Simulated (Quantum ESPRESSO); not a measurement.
# NbRu (Pm-3m) in Quantum ESPRESSO: notebook

Runs on NbRu. Level: PBEsol. Tasks: band structure.

All numbers are computed with Quantum ESPRESSO 7.5; they aren't measurements. Logs are shortened: lines on timing, memory, paths and dates and some standing lists are left out, and cuts for length are marked.

## (1) The crystal as given

Symmetry: Pm-3m, No. 221, cubic system. The conventional cell has a = 3.184 Å, b = 3.184 Å, c = 3.184 Å, α = 90.00°, β = 90.00°, γ = 90.00°. Ru (site symmetry m-3m) is surrounded by 8 Nb at 2.76 Å. Nb (site symmetry m-3m) has 8 Ru at 2.76 Å as nearest neighbours.

## (2) Band structure, PBEsol

Input file pw.in:

```
&CONTROL
  calculation = 'scf'
  prefix = 'pwscf'
  outdir = './tmp'
  pseudo_dir = './pseudo'
  tprnfor = .true.
  tstress = .true.
  disk_io = 'low'
/
&SYSTEM
  ibrav = 0
  A = 3.184
  nat = 2
  ntyp = 2
  ecutwfc = 84
  nbnd = 22
  occupations = 'smearing'
  smearing = 'fd'
  degauss = 0.00367493
/
&ELECTRONS
  conv_thr = 4d-10
  electron_maxstep = 120
  mixing_beta = 0.5
/
ATOMIC_SPECIES
Ru   101.0700 Ru.upf
Nb    92.9064 Nb.upf
CELL_PARAMETERS alat
   1.0000000000    0.0000000000    0.0000000000
   0.0000000000    1.0000000000    0.0000000000
   0.0000000000    0.0000000000    1.0000000000
ATOMIC_POSITIONS alat
Ru     0.5000000000    0.5000000000    0.5000000000
Nb     0.0000000000    0.0000000000    0.0000000000
K_POINTS automatic
8 8 8 0 0 0
```

Input file bands.in:

```
&CONTROL
  calculation = 'bands'
  prefix = 'pwscf'
  outdir = './tmp'
  pseudo_dir = './pseudo'
  disk_io = 'low'
  verbosity = 'high'
/
&SYSTEM
  ibrav = 0
  A = 3.184
  nat = 2
  ntyp = 2
  ecutwfc = 84
  nbnd = 22
  occupations = 'smearing'
  smearing = 'fd'
  degauss = 0.00367493
/
&ELECTRONS
  conv_thr = 1d-08
  electron_maxstep = 120
  mixing_beta = 0.5
  diago_full_acc = .true.
  startingwfc = 'random'
/
ATOMIC_SPECIES
Ru   101.0700 Ru.upf
Nb    92.9064 Nb.upf
CELL_PARAMETERS alat
   1.0000000000    0.0000000000    0.0000000000
   0.0000000000    1.0000000000    0.0000000000
   0.0000000000    0.0000000000    1.0000000000
ATOMIC_POSITIONS alat
Ru     0.5000000000    0.5000000000    0.5000000000
Nb     0.0000000000    0.0000000000    0.0000000000
K_POINTS crystal
60
 0.0000000000  0.0000000000  0.0000000000 1
 0.0000000000  0.0714285714  0.0000000000 1
 0.0000000000  0.1428571429  0.0000000000 1
 0.0000000000  0.2142857143  0.0000000000 1
 0.0000000000  0.2857142857  0.0000000000 1
 0.0000000000  0.3571428571  0.0000000000 1
 0.0000000000  0.4285714286  0.0000000000 1
 0.0000000000  0.5000000000  0.0000000000 1
 0.0714285714  0.5000000000  0.0000000000 1
 0.1428571429  0.5000000000  0.0000000000 1
 0.2142857143  0.5000000000  0.0000000000 1
 0.2857142857  0.5000000000  0.0000000000 1
 0.3571428571  0.5000000000  0.0000000000 1
 0.4285714286  0.5000000000  0.0000000000 1
 0.5000000000  0.5000000000  0.0000000000 1
 0.4545454545  0.4545454545  0.0000000000 1
 0.4090909091  0.4090909091  0.0000000000 1
 0.3636363636  0.3636363636  0.0000000000 1
 0.3181818182  0.3181818182  0.0000000000 1
 0.2727272727  0.2727272727  0.0000000000 1
 0.2272727273  0.2272727273  0.0000000000 1
 0.1818181818  0.1818181818  0.0000000000 1
 0.1363636364  0.1363636364  0.0000000000 1
 0.0909090909  0.0909090909  0.0000000000 1
 0.0454545455  0.0454545455  0.0000000000 1
 0.0000000000  0.0000000000  0.0000000000 1
 0.0357142857  0.0357142857  0.0357142857 1
 0.0714285714  0.0714285714  0.0714285714 1
 0.1071428571  0.1071428571  0.1071428571 1
 0.1428571429  0.1428571429  0.1428571429 1
 0.1785714286  0.1785714286  0.1785714286 1
 0.2142857143  0.2142857143  0.2142857143 1
 0.2500000000  0.2500000000  0.2500000000 1
 0.2857142857  0.2857142857  0.2857142857 1
 0.3214285714  0.3214285714  0.3214285714 1
 0.3571428571  0.3571428571  0.3571428571 1
 0.3928571429  0.3928571429  0.3928571429 1
 0.4285714286  0.4285714286  0.4285714286 1
 0.4642857143  0.4642857143  0.4642857143 1
 0.5000000000  0.5000000000  0.5000000000 1
 0.4545454545  0.5000000000  0.4545454545 1
 0.4090909091  0.5000000000  0.4090909091 1
 0.3636363636  0.5000000000  0.3636363636 1
 0.3181818182  0.5000000000  0.3181818182 1
 0.2727272727  0.5000000000  0.2727272727 1
 0.2272727273  0.5000000000  0.2272727273 1
 0.1818181818  0.5000000000  0.1818181818 1
 0.1363636364  0.5000000000  0.1363636364 1
 0.0909090909  0.5000000000  0.0909090909 1
 0.0454545455  0.5000000000  0.0454545455 1
 0.0000000000  0.5000000000  0.0000000000 1
 0.5000000000  0.5000000000  0.0000000000 1
 0.5000000000  0.5000000000  0.0625000000 1
 0.5000000000  0.5000000000  0.1250000000 1
 0.5000000000  0.5000000000  0.1875000000 1
 0.5000000000  0.5000000000  0.2500000000 1
 0.5000000000  0.5000000000  0.3125000000 1
 0.5000000000  0.5000000000  0.3750000000 1
 0.5000000000  0.5000000000  0.4375000000 1
 0.5000000000  0.5000000000  0.5000000000 1
```

Potentials or basis: PseudoDojo 0.4.1 SR PBEsol standard.

Launch:

```console
$ OMP_NUM_THREADS=1 mpirun -n 2 pw.x -nk 2 -in pw.in > pw.out
$ OMP_NUM_THREADS=1 mpirun -n 2 pw.x -nk 2 -in bands.in > bands.out
```

pw.out:

```text
This program is part of the open-source Quantum ESPRESSO suite
     for quantum simulation of materials; please cite
[... 13 lines left out ...]
     --------------------
     sticks:   dense  smooth     PW     G-vecs:    dense   smooth      PW
     Sum         973     973    293                22743    22743    3743

     Using Slab Decomposition

     bravais-lattice index     =            0
     lattice parameter (alat)  =       6.0169  a.u.
     unit-cell volume          =     217.8290 (a.u.)^3
     number of atoms/cell      =            2
     number of atomic types    =            2
     number of electrons       =        29.00
     number of Kohn-Sham states=           22
     kinetic-energy cutoff     =      84.0000  Ry
     charge density cutoff     =     336.0000  Ry
     scf convergence threshold =      4.0E-10
     mixing beta               =       0.5000
     number of iterations used =            8  plain     mixing
     Exchange-correlation= PBESOL
                           (   1   4  10   8   0   0   0)

     celldm(1)=   6.016888  celldm(2)=   0.000000  celldm(3)=   0.000000
     celldm(4)=   0.000000  celldm(5)=   0.000000  celldm(6)=   0.000000

     crystal axes: (cart. coord. in units of alat)
               a(1) = (   1.000000   0.000000   0.000000 )
               a(2) = (   0.000000   1.000000   0.000000 )
               a(3) = (   0.000000   0.000000   1.000000 )

     reciprocal axes: (cart. coord. in units 2 pi/alat)
               b(1) = (  1.000000  0.000000  0.000000 )
               b(2) = (  0.000000  1.000000  0.000000 )
               b(3) = (  0.000000  0.000000  1.000000 )

     PseudoPot. # 1 for Ru read from file:
     Ru.upf
     Pseudo is Norm-conserving + core correction, Zval = 16.0
     Generated using ONCVPSP code by D. R. Hamann
     Using radial grid of 1584 points,  6 beta functions with:
                l(1) =   0
                l(2) =   0
                l(3) =   1
                l(4) =   1
                l(5) =   2
                l(6) =   2

     PseudoPot. # 2 for Nb read from file:
     Nb.upf
     Pseudo is Norm-conserving + core correction, Zval = 13.0
     Generated using ONCVPSP code by D. R. Hamann
     Using radial grid of 1660 points,  6 beta functions with:
                l(1) =   0
                l(2) =   0
                l(3) =   1
                l(4) =   1
                l(5) =   2
                l(6) =   2

     atomic species   valence    mass     pseudopotential
     Ru               16.00   101.07000     Ru( 1.00)
     Nb               13.00    92.90640     Nb( 1.00)

     48 Sym. Ops., with inversion, found

   Cartesian axes

     site n.     atom                  positions (alat units)
         1        Ru     tau(   1) = (   0.5000000   0.5000000   0.5000000  )
         2        Nb     tau(   2) = (   0.0000000   0.0000000   0.0000000  )

     number of k points=    35  Fermi-Dirac smearing, width (Ry)=  0.0037
                       cart. coord. in units 2pi/alat
        k(    1) = (   0.0000000   0.0000000   0.0000000), wk =   0.0039062
        k(    2) = (   0.0000000   0.0000000   0.1250000), wk =   0.0234375
        k(    3) = (   0.0000000   0.0000000   0.2500000), wk =   0.0234375
        k(    4) = (   0.0000000   0.0000000   0.3750000), wk =   0.0234375
        k(    5) = (   0.0000000   0.0000000  -0.5000000), wk =   0.0117188
        k(    6) = (   0.0000000   0.1250000   0.1250000), wk =   0.0468750
[... 27 lines left out ...]
        k(   34) = (   0.3750000  -0.5000000  -0.5000000), wk =   0.0234375
        k(   35) = (  -0.5000000  -0.5000000  -0.5000000), wk =   0.0039062

     Dense  grid:    22743 G-vectors     FFT dimensions: (  36,  36,  36)

     Initial potential from superposition of free atoms

     starting charge      28.9972, renormalised to      29.0000
     Starting wfcs are   20 randomized atomic wfcs +    2 random wfcs

     Self-consistent Calculation

     iteration #  1     ecut=    84.00 Ry     beta= 0.50
     Davidson diagonalization with overlap
     ethr =  1.00E-02,  avg # of iterations =  3.1

     Threshold (ethr) on eigenvalues was too large:
     Diagonalizing with lowered threshold

     Davidson diagonalization with overlap
     ethr =  8.12E-04,  avg # of iterations =  1.0

     total energy              =    -326.53217688 Ry
     estimated scf accuracy    <       0.24263280 Ry

     iteration #  2     ecut=    84.00 Ry     beta= 0.50
     Davidson diagonalization with overlap
     ethr =  8.37E-04,  avg # of iterations =  2.0
[... 11 lines left out ...]
     iteration #  4     ecut=    84.00 Ry     beta= 0.50
     Davidson diagonalization with overlap
     ethr =  1.15E-04,  avg # of iterations =  2.0

     total energy              =    -326.56972050 Ry
     estimated scf accuracy    <       0.00078574 Ry

     iteration #  5     ecut=    84.00 Ry     beta= 0.50
     Davidson diagonalization with overlap
     c_bands:  1 eigenvalues not converged
     ethr =  2.71E-06,  avg # of iterations =  3.7

     total energy              =    -326.56978493 Ry
     estimated scf accuracy    <       0.00030920 Ry

     iteration #  6     ecut=    84.00 Ry     beta= 0.50
     Davidson diagonalization with overlap
     ethr =  1.07E-06,  avg # of iterations =  1.0

     total energy              =    -326.56979901 Ry
     estimated scf accuracy    <       0.00001247 Ry
[... 26 lines left out ...]
     total energy              =    -326.56980087 Ry
     estimated scf accuracy    <          1.2E-09 Ry

     iteration # 11     ecut=    84.00 Ry     beta= 0.50
     Davidson diagonalization with overlap
     ethr =  4.04E-12,  avg # of iterations =  2.0

     End of self-consistent calculation

          k = 0.0000 0.0000 0.0000 (  2897 PWs)   bands (ev):

   -52.4501 -34.9397 -22.4430 -22.4430 -22.4430 -10.8464 -10.8464 -10.8464
    12.9832  14.9127  14.9127  18.3037  18.3037  18.3037  21.3804  21.3804
    23.9372  23.9372  23.9372  28.8491  28.8491  28.8491

          k = 0.0000 0.0000 0.1250 (  2857 PWs)   bands (ev):

   -52.4490 -34.9362 -22.4556 -22.4409 -22.4409 -10.9051 -10.8454 -10.8454
    13.3104  15.0776  15.1722  18.2825  18.2825  18.4142  21.0218  21.5116
    23.1447  23.1447  23.7212  27.9135  29.9991  29.9991
[... 67 lines left out ...]
          k = 0.0000 0.3750-0.5000 (  2830 PWs)   bands (ev):

   -52.4375 -34.8869 -22.5402 -22.5258 -22.4202 -11.1599 -11.1029 -10.8065
    15.0527  15.2289  16.8559  16.8744  19.2732  20.5283  20.5314  21.4939
    22.2137  23.8577  24.0675  24.2424  31.2059  31.5447

          k = 0.0000-0.5000-0.5000 (  2832 PWs)   bands (ev):

   -52.4365 -34.8819 -22.5423 -22.5423 -22.4188 -11.1467 -11.1467 -10.8007
    14.8609  15.0566  16.6644  16.6644  20.3054  20.6423  21.5759  21.5759
    21.8870  23.7502  24.3055  24.3055  30.8045  31.1728

          k = 0.1250 0.1250 0.1250 (  2824 PWs)   bands (ev):

   -52.4470 -34.9286 -22.4553 -22.4553 -22.4471 -10.9146 -10.8915 -10.8915
    13.9057  15.5297  15.5297  17.9662  17.9662  18.8982  21.2034  21.2034
    21.3951  23.1742  23.1742  29.6201  29.6201  29.9322
[... 43 lines left out ...]
          k = 0.1250 0.3750-0.5000 (  2830 PWs)   bands (ev):

   -52.4366 -34.8824 -22.5378 -22.5229 -22.4354 -11.1596 -11.1039 -10.8591
    15.3422  15.5005  16.8303  16.8345  19.1158  20.0182  20.5822  21.4366
    21.6949  23.6132  25.0099  25.4108  31.1071  31.1398

          k = 0.1250-0.5000-0.5000 (  2836 PWs)   bands (ev):

   -52.4356 -34.8776 -22.5391 -22.5391 -22.4338 -11.1486 -11.1486 -10.8546
    15.1653  15.3486  16.6590  16.6590  20.3165  20.6681  20.7084  20.7084
    22.0625  23.7703  25.3526  25.3526  30.6291  30.6471

          k = 0.2500 0.2500 0.2500 (  2812 PWs)   bands (ev):

   -52.4399 -34.8981 -22.4836 -22.4836 -22.4779 -11.0119 -11.0009 -11.0009
    15.9337  16.9020  16.9020  17.1475  17.2073  17.2073  21.3927  21.3927
    22.1648  22.1648  22.9243  29.9961  30.1995  30.1995
[... 19 lines left out ...]
          k = 0.2500 0.3750-0.5000 (  2838 PWs)   bands (ev):

   -52.4343 -34.8716 -22.5319 -22.5159 -22.4721 -11.1588 -11.1063 -10.9841
    16.0647  16.0932  16.8765  16.8862  18.5367  19.0460  20.6126  20.8472
    22.2977  23.5319  26.7843  26.9713  29.9423  31.0494

          k = 0.2500-0.5000-0.5000 (  2832 PWs)   bands (ev):

   -52.4334 -34.8669 -22.5314 -22.5314 -22.4698 -11.1533 -11.1533 -10.9829
    16.0020  16.0758  16.6957  16.6957  19.3873  19.3873  20.3435  20.6872
    22.5951  23.8195  27.1965  27.1965  29.3791  30.2424

          k = 0.3750 0.3750 0.3750 (  2839 PWs)   bands (ev):

   -52.4330 -34.8653 -22.5126 -22.5101 -22.5101 -11.1125 -11.1125 -11.1008
    16.3062  16.9075  16.9075  17.6886  17.7773  17.7773  20.7561  20.7561
    23.0960  23.0960  26.9430  28.9775  30.0711  30.0711

          k = 0.3750 0.3750-0.5000 (  2842 PWs)   bands (ev):

   -52.4320 -34.8608 -22.5261 -22.5102 -22.5071 -11.1582 -11.1139 -11.1014
    16.5040  16.5729  17.1006  17.3926  17.9146  18.3645  20.4996  20.6710
    23.1047  23.6239  28.2932  28.3222  28.7086  31.4559

          k = 0.3750-0.5000-0.5000 (  2860 PWs)   bands (ev):

   -52.4311 -34.8563 -22.5237 -22.5237 -22.5057 -11.1579 -11.1579 -11.1085
    16.8301  16.8807  16.8807  17.0861  18.2854  18.2854  20.3706  20.5584
    23.3999  23.8693  28.0718  29.0863  29.0863  30.0049

          k =-0.5000-0.5000-0.5000 (  2872 PWs)   bands (ev):

   -52.4302 -34.8519 -22.5205 -22.5205 -22.5205 -11.1599 -11.1599 -11.1599
    17.1477  17.1477  17.1477  17.6918  17.6918  17.6918  20.3819  20.3819
    23.8902  23.8902  27.5106  30.2689  30.2689  30.2689

     the Fermi energy is    20.5615 ev

!    total energy              =    -326.56980087 Ry
     estimated scf accuracy    <          1.2E-11 Ry
     smearing contrib. (-TS)   =      -0.00233274 Ry
     internal energy E=F+TS    =    -326.56746813 Ry

     The total energy is F=E-TS. E is the sum of the following terms:
     one-electron contribution =     -58.31324850 Ry
     hartree contribution      =      47.45873433 Ry
     xc contribution           =     -59.85697040 Ry
     ewald contribution        =    -255.85598356 Ry

     convergence has been achieved in  11 iterations

     Forces acting on atoms (cartesian axes, Ry/au):

     atom    1 type  1   force =     0.00000000    0.00000000    0.00000000
     atom    2 type  2   force =     0.00000000    0.00000000    0.00000000

     Total force =     0.000000     Total SCF correction =     0.000000

     Computing stress (Cartesian axis) and pressure

          total   stress  (Ry/bohr**3)                   (kbar)     P=      -92.69
  -0.00063008   0.00000000   0.00000000          -92.69        0.00        0.00
   0.00000000  -0.00063008   0.00000000            0.00      -92.69        0.00
   0.00000000   0.00000000  -0.00063008            0.00        0.00      -92.69

=------------------------------------------------------------------------------=
   JOB DONE.
=------------------------------------------------------------------------------=
```

It took 47 s on 2 MPI ranks of Intel Xeon at 2.70GHz, shared host; peak memory 0.18 GiB.

What came out:

* Free energy: -4443.2085 eV
* Pressure: -9.3 GPa
* Band gap on the k mesh: none (metal or under the smearing width)

Levels at the corners of the path, in eV from the Fermi level:
```csv
point,band 10,band 11,band 12,band 13,band 14,band 15,band 16,band 17,band 18,band 19
Γ,-5.65,-5.65,-2.26,-2.26,-2.26,0.82,0.82,3.38,3.38,3.38
X,-4.10,-3.71,-2.31,-2.17,-2.17,-1.26,-0.25,-0.25,0.97,1.70
M,-5.50,-3.90,-3.90,-0.26,0.08,1.01,1.01,1.33,3.19,3.74
Γ,-5.65,-5.65,-2.26,-2.26,-2.26,0.82,0.82,3.38,3.38,3.38
R,-3.41,-3.41,-2.87,-2.87,-2.87,-0.18,-0.18,3.33,3.33,6.95
X,-4.10,-3.71,-2.31,-2.17,-2.17,-1.26,-0.25,-0.25,0.97,1.70
M,-5.50,-3.90,-3.90,-0.26,0.08,1.01,1.01,1.33,3.19,3.74
R,-3.41,-3.41,-2.87,-2.87,-2.87,-0.18,-0.18,3.33,3.33,6.95
```

## (3) Band structure, PBEsol, spin-orbit coupling, no magnetisation

Edit pw.in of step 2 so:

```diff
@@ -15,3 +15,3 @@
   ecutwfc = 84
-  nbnd = 22
+  nbnd = 44
   occupations = 'smearing'
@@ -19,2 +19,4 @@
   degauss = 0.00367493
+  noncolin = .true.
+  lspinorb = .true.
 /
```

Edit bands.in of step 2 so:

```diff
@@ -14,3 +14,3 @@
   ecutwfc = 84
-  nbnd = 22
+  nbnd = 44
   occupations = 'smearing'
@@ -18,2 +18,4 @@
   degauss = 0.00367493
+  noncolin = .true.
+  lspinorb = .true.
 /
```

Potentials or basis: PseudoDojo 0.4 FR PBEsol standard.

Launch:

```console
$ OMP_NUM_THREADS=1 mpirun -n 2 pw.x -nk 2 -in pw.in > pw.out
$ OMP_NUM_THREADS=1 mpirun -n 2 pw.x -nk 2 -in bands.in > bands.out
```

Run time: 2.7 min. Hardware: 2 MPI ranks of Intel Xeon at 2.70GHz, shared host; peak memory 0.38 GiB.

It converged, with:

* Free energy: -4443.1028 eV
* Pressure: -8.9 GPa
* Band gap on the k mesh: none (metal or under the smearing width)

Levels at the corners of the path, in eV from the Fermi level:
```
point  band 24  band 25  band 26  band 27  band 28  band 29  band 30  band 31  band 32  band 33
    Γ    -2.32    -2.32    -2.32    -2.14    -2.14     0.83     0.83     0.83     0.83     3.32
    X    -2.32    -2.26    -2.26    -2.10    -2.10    -1.25    -1.25    -0.31    -0.31    -0.19
    M    -3.87    -0.26    -0.26     0.08     0.08     1.01     1.01     1.01     1.01     1.34
    Γ    -2.32    -2.32    -2.32    -2.14    -2.14     0.83     0.83     0.83     0.83     3.32
    R    -2.98    -2.82    -2.82    -2.82    -2.82    -0.18    -0.18    -0.18    -0.18     3.34
    X    -2.32    -2.26    -2.26    -2.10    -2.10    -1.25    -1.25    -0.31    -0.31    -0.19
    M    -3.87    -0.26    -0.26     0.08     0.08     1.01     1.01     1.01     1.01     1.34
    R    -2.98    -2.82    -2.82    -2.82    -2.82    -0.18    -0.18    -0.18    -0.18     3.34
```
